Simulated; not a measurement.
This is a relaxation of cell and atoms with a PAW code on AlBiO3 (R3c) from a database structure; the level of theory is PBE. The input holds the cell as the database lists it.

```yaml
crystal:
  lattice:
    - [2.7075670346, 1.5632145563, 4.4762745626]
    - [-2.7075670346, 1.5632145563, 4.4762745626]
    - [0.0, -3.1264291125, 4.4762745626]
  atoms:
    - { symbol: Al, position: [0.27861, 0.27861, 0.27861] }
    - { symbol: Al, position: [0.77861, 0.77861, 0.77861] }
    - { symbol: Bi, position: [0.005585, 0.005585, 0.005585] }
    - { symbol: Bi, position: [0.505585, 0.505585, 0.505585] }
    - { symbol: O, position: [0.549875, 0.084381, 0.985051] }
    - { symbol: O, position: [0.049875, 0.485051, 0.584381] }
    - { symbol: O, position: [0.985051, 0.549875, 0.084381] }
    - { symbol: O, position: [0.485051, 0.584381, 0.049875] }
    - { symbol: O, position: [0.584381, 0.049875, 0.485051] }
    - { symbol: O, position: [0.084381, 0.985051, 0.549875] }
kpoints:
  mp_grid: { grid: [6, 6, 6] }
hamiltonian:
  xc: pbe
scf:
  occupations: { method: fermi_dirac, width: 0.02 }
relax:
  f_tol: 0.005
  cell: {}
```

The trajectory has 10 recorded frames, each with positions in Å and forces in eV/Å. The last, and any step after a large change of cell, is solved on a basis re-selected at its cell; pressure is positive in compression.

Step 1: energy 0.0 meV/atom from step 1, largest force component 0.054 eV/Å, pressure +0.62 GPa
```xyz
10
Lattice="2.7076 1.5632 4.4763 -2.7076 1.5632 4.4763 0.0000 -3.1264 4.4763" Properties=species:S:1:pos:R:3:forces:R:3 pbc="T T T"
Al    0.0000    0.0000    3.7414    0.0000    0.0000   -0.0078
Al    0.0000    0.0000   10.4558    0.0000    0.0000   -0.0078
Bi    0.0000    0.0000    0.0750    0.0000    0.0000   -0.0226
Bi    0.0000    0.0000    6.7894    0.0000    0.0000   -0.0226
O     1.2604   -2.0882    7.2485    0.0308   -0.0451    0.0101
O    -1.1783   -0.9908    5.0103   -0.0236    0.0492    0.0101
O     1.1783    2.1356    7.2485    0.0236    0.0492    0.0101
O    -0.2689    1.5158    5.0103    0.0544   -0.0041    0.0101
O     1.4472   -0.5250    5.0103   -0.0308   -0.0451    0.0101
O    -2.4386   -0.0474    7.2485   -0.0544   -0.0041    0.0101
```

Step 2: energy -0.1 meV/atom from step 1, largest force component 0.060 eV/Å, pressure -0.15 GPa
```xyz
10
Lattice="2.7126 1.5661 4.4767 -2.7126 1.5661 4.4767 0.0000 -3.1322 4.4767" Properties=species:S:1:pos:R:3:forces:R:3 pbc="T T T"
Al    0.0000    0.0000    3.7419    0.0000    0.0000   -0.0143
Al    0.0000    0.0000   10.4570    0.0000    0.0000   -0.0143
Bi    0.0000    0.0000    0.0735    0.0000    0.0000   -0.0601
Bi    0.0000    0.0000    6.7886    0.0000    0.0000   -0.0601
O     1.2666   -2.0994    7.2496    0.0284   -0.0127    0.0248
O    -1.1848   -0.9856    5.0112    0.0032    0.0310    0.0248
O     1.1848    2.1466    7.2496   -0.0032    0.0310    0.0248
O    -0.2611    1.5188    5.0112    0.0253   -0.0183    0.0248
O     1.4459   -0.5333    5.0112   -0.0284   -0.0127    0.0248
O    -2.4514   -0.0473    7.2496   -0.0253   -0.0183    0.0248
```

Step 3: energy -0.2 meV/atom from step 1, largest force component 0.060 eV/Å, pressure -0.37 GPa
```xyz
10
Lattice="2.7123 1.5659 4.4875 -2.7123 1.5659 4.4875 0.0000 -3.1319 4.4875" Properties=species:S:1:pos:R:3:forces:R:3 pbc="T T T"
Al    0.0000    0.0000    3.7523    0.0000    0.0000   -0.0331
Al    0.0000    0.0000   10.4835    0.0000    0.0000   -0.0331
Bi    0.0000    0.0000    0.0665    0.0000    0.0000   -0.0596
Bi    0.0000    0.0000    6.7977    0.0000    0.0000   -0.0596
O     1.2707   -2.1049    7.2690    0.0117   -0.0102    0.0309
O    -1.1875   -0.9789    5.0252   -0.0030    0.0152    0.0309
O     1.1875    2.1529    7.2690    0.0030    0.0152    0.0309
O    -0.2540    1.5179    5.0252    0.0147   -0.0050    0.0309
O     1.4415   -0.5389    5.0252   -0.0117   -0.0102    0.0309
O    -2.4582   -0.0480    7.2690   -0.0147   -0.0050    0.0309
```

Step 4: energy -0.2 meV/atom from step 1, largest force component 0.088 eV/Å, pressure +0.08 GPa
```xyz
10
Lattice="2.7115 1.5655 4.4897 -2.7115 1.5655 4.4897 0.0000 -3.1309 4.4897" Properties=species:S:1:pos:R:3:forces:R:3 pbc="T T T"
Al    0.0000    0.0000    3.7547    0.0000    0.0000   -0.0297
Al    0.0000    0.0000   10.4893    0.0000    0.0000   -0.0297
Bi    0.0000    0.0000    0.0530    0.0000    0.0000    0.0340
Bi    0.0000    0.0000    6.7876    0.0000    0.0000    0.0340
O     1.2696   -2.1111    7.2770    0.0852    0.0291   -0.0014
O    -1.1935   -0.9759    5.0321    0.0678    0.0592   -0.0014
O     1.1935    2.1551    7.2770   -0.0678    0.0592   -0.0014
O    -0.2484    1.5215    5.0321    0.0174   -0.0884   -0.0014
O     1.4419   -0.5456    5.0321   -0.0852    0.0291   -0.0014
O    -2.4631   -0.0440    7.2770   -0.0174   -0.0884   -0.0014
```

Step 5: energy -0.3 meV/atom from step 1, largest force component 0.030 eV/Å, pressure -0.05 GPa
```xyz
10
Lattice="2.7116 1.5655 4.4928 -2.7116 1.5655 4.4928 0.0000 -3.1311 4.4928" Properties=species:S:1:pos:R:3:forces:R:3 pbc="T T T"
Al    0.0000    0.0000    3.7560    0.0000    0.0000   -0.0298
Al    0.0000    0.0000   10.4952    0.0000    0.0000   -0.0298
Bi    0.0000    0.0000    0.0522    0.0000    0.0000    0.0055
Bi    0.0000    0.0000    6.7914    0.0000    0.0000    0.0055
O     1.2772   -2.1149    7.2827    0.0066   -0.0004    0.0081
O    -1.1930   -0.9676    5.0363    0.0030    0.0059    0.0081
O     1.1930    2.1635    7.2827   -0.0030    0.0059    0.0081
O    -0.2415    1.5169    5.0363    0.0037   -0.0056    0.0081
O     1.4344   -0.5493    5.0363   -0.0066   -0.0004    0.0081
O    -2.4701   -0.0486    7.2827   -0.0037   -0.0056    0.0081
```

Step 6: energy -0.3 meV/atom from step 1, largest force component 0.007 eV/Å, pressure -0.05 GPa
```xyz
10
Lattice="2.7116 1.5655 4.4939 -2.7116 1.5655 4.4939 0.0000 -3.1310 4.4939" Properties=species:S:1:pos:R:3:forces:R:3 pbc="T T T"
Al    0.0000    0.0000    3.7542    0.0000    0.0000    0.0071
Al    0.0000    0.0000   10.4951    0.0000    0.0000    0.0071
Bi    0.0000    0.0000    0.0518    0.0000    0.0000   -0.0052
Bi    0.0000    0.0000    6.7927    0.0000    0.0000   -0.0052
O     1.2781   -2.1158    7.2856    0.0057    0.0015   -0.0006
O    -1.1933   -0.9663    5.0386    0.0042    0.0042   -0.0006
O     1.1933    2.1647    7.2856   -0.0042    0.0042   -0.0006
O    -0.2402    1.5166    5.0386    0.0016   -0.0057   -0.0006
O     1.4335   -0.5503    5.0386   -0.0057    0.0015   -0.0006
O    -2.4714   -0.0489    7.2856   -0.0016   -0.0057   -0.0006
```

Step 7: energy -0.4 meV/atom from step 1, largest force component 0.001 eV/Å, pressure +0.01 GPa
```xyz
10
Lattice="2.7114 1.5654 4.4927 -2.7114 1.5654 4.4927 0.0000 -3.1308 4.4927" Properties=species:S:1:pos:R:3:forces:R:3 pbc="T T T"
Al    0.0000    0.0000    3.7536    0.0000    0.0000    0.0003
Al    0.0000    0.0000   10.4926    0.0000    0.0000    0.0003
Bi    0.0000    0.0000    0.0517    0.0000    0.0000   -0.0013
Bi    0.0000    0.0000    6.7907    0.0000    0.0000   -0.0013
O     1.2788   -2.1165    7.2834    0.0003    0.0007    0.0003
O    -1.1936   -0.9651    5.0371    0.0008   -0.0001    0.0003
O     1.1936    2.1657    7.2834   -0.0008   -0.0001    0.0003
O    -0.2391    1.5162    5.0371   -0.0005   -0.0006    0.0003
O     1.4326   -0.5511    5.0371   -0.0003    0.0007    0.0003
O    -2.4723   -0.0492    7.2834    0.0005   -0.0006    0.0003
```

Step 8: energy -0.7 meV/atom from step 1, largest force component 0.001 eV/Å, pressure +0.06 GPa
```xyz
10
Lattice="2.7114 1.5654 4.4927 -2.7114 1.5654 4.4927 0.0000 -3.1308 4.4927" Properties=species:S:1:pos:R:3:forces:R:3 pbc="T T T"
Al    0.0000    0.0000    3.7536    0.0000    0.0000    0.0003
Al    0.0000    0.0000   10.4926    0.0000    0.0000    0.0003
Bi    0.0000    0.0000    0.0517    0.0000    0.0000   -0.0014
Bi    0.0000    0.0000    6.7907    0.0000    0.0000   -0.0014
O     1.2788   -2.1165    7.2834    0.0005    0.0007    0.0004
O    -1.1936   -0.9651    5.0371    0.0008    0.0001    0.0004
O     1.1936    2.1657    7.2834   -0.0008    0.0001    0.0004
O    -0.2391    1.5162    5.0371   -0.0004   -0.0008    0.0004
O     1.4326   -0.5511    5.0371   -0.0005    0.0007    0.0004
O    -2.4723   -0.0492    7.2834    0.0004   -0.0008    0.0004
```

Step 9: energy -0.6 meV/atom from step 1, largest force component 0.001 eV/Å, pressure -0.02 GPa
```xyz
10
Lattice="2.7120 1.5658 4.4939 -2.7120 1.5658 4.4939 0.0000 -3.1315 4.4939" Properties=species:S:1:pos:R:3:forces:R:3 pbc="T T T"
Al    0.0000    0.0000    3.7545    0.0000    0.0000    0.0001
Al    0.0000    0.0000   10.4953    0.0000    0.0000    0.0001
Bi    0.0000    0.0000    0.0507    0.0000    0.0000   -0.0013
Bi    0.0000    0.0000    6.7915    0.0000    0.0000   -0.0013
O     1.2793   -2.1173    7.2857    0.0006    0.0011    0.0004
O    -1.1940   -0.9650    5.0388    0.0013    0.0000    0.0004
O     1.1940    2.1665    7.2857   -0.0013    0.0000    0.0004
O    -0.2387    1.5165    5.0388   -0.0007   -0.0011    0.0004
O     1.4327   -0.5515    5.0388   -0.0006    0.0011    0.0004
O    -2.4733   -0.0492    7.2857    0.0007   -0.0011    0.0004
```

Step 10: energy -0.7 meV/atom from step 1, largest force component 0.001 eV/Å, pressure -0.02 GPa
```xyz
10
Lattice="2.7120 1.5658 4.4939 -2.7120 1.5658 4.4939 0.0000 -3.1315 4.4939" Properties=species:S:1:pos:R:3:forces:R:3 pbc="T T T"
Al    0.0000    0.0000    3.7545    0.0000    0.0000    0.0001
Al    0.0000    0.0000   10.4953    0.0000    0.0000    0.0001
Bi    0.0000    0.0000    0.0507    0.0000    0.0000   -0.0013
Bi    0.0000    0.0000    6.7915    0.0000    0.0000   -0.0013
O     1.2793   -2.1173    7.2857    0.0007    0.0011    0.0004
O    -1.1940   -0.9650    5.0388    0.0013    0.0000    0.0004
O     1.1940    2.1665    7.2857   -0.0013    0.0000    0.0004
O    -0.2387    1.5165    5.0388   -0.0006   -0.0011    0.0004
O     1.4327   -0.5515    5.0388   -0.0007    0.0011    0.0004
O    -2.4733   -0.0492    7.2857    0.0006   -0.0011    0.0004
```

In 8 steps the volume changed by +0.7 %; between the first SCF and the last, each on a basis chosen for its cell, the energy fell by 0.7 meV an atom. Final cell: space group R3c (No. 161), trigonal; conventional cell a = 5.424 Å, c = 13.482 Å, 11.45 Å³ an atom. Around Al lie 6 O at 1.90–2.00 Å; around Bi lie 6 O at 2.33–2.52 Å; around O lie 2 Al at 1.90–2.00 Å and 2 Bi at 2.33–2.52 Å.

Run as `dft run input.yaml --threads 4 --pin off --max-ram 6451MiB --backend cpu --events-out ev --progress --plain --runs-dir out`. Wall time 84 s on 4 threads of Intel(R) Xeon(R) Processor @ 2.50GHz (Skylake/Cascade Lake), with other jobs on the host, load about 0.9 per core; peak host memory 0.52 GiB.

The values are computed, spin-unpolarised, and not measurements.
